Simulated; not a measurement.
LiPt, DFT, r2SCAN, all-electron LAPW, scalar-relativistic, run on 4 threads of Arm Neoverse N1 on a shared host.

The cell comes from COD entry 1523302, which wasn't checked; take it as a given geometry.

Command: `dft run input.yaml --threads 4 --pin off --max-ram 4096MiB --backend cpu --events-out ev --progress --plain --runs-dir out`

```yaml
crystal:
  lattice:
    - [2.728, 0.0, 0.0]
    - [-1.364, 2.3625173015, 0.0]
    - [0.0, 0.0, 4.226]
  atoms:
    - { symbol: Li, position: [0.0, 0.0, 0.5] }
    - { symbol: Pt, position: [0.6666666667, 0.3333333333, 0.0] }
kpoints:
  mp_grid: { grid: [9, 9, 5] }
scf:
  occupations: { method: fermi_dirac, width: 0.05 }
hamiltonian:
  xc: r2scan
  pseudopotentials: { kind: all_electron, lapw: { basis_error: 0.001 } }
output:
  forces: true
neb:
  images: 3
  f_tol: 0.05
  max_iterations: 40
  relax_end_points: true
  final_atoms:
    - { symbol: Li, position: [0.1666666667, -0.1666666667, 0.5] }
    - { symbol: Pt, position: [0.5, 0.5, 0.0] }
```

Task: How large is the problem that the program sets up?

Result: 203 irreducible k-points, 311 plane waves at Γ, 27 bands.

Task: Estimate the wall time and the peak memory.

Result: 23 min of wall time for 292 SCF iterations, with a peak of 2.1 GiB. Times on shared machines scatter by tens of per cent.
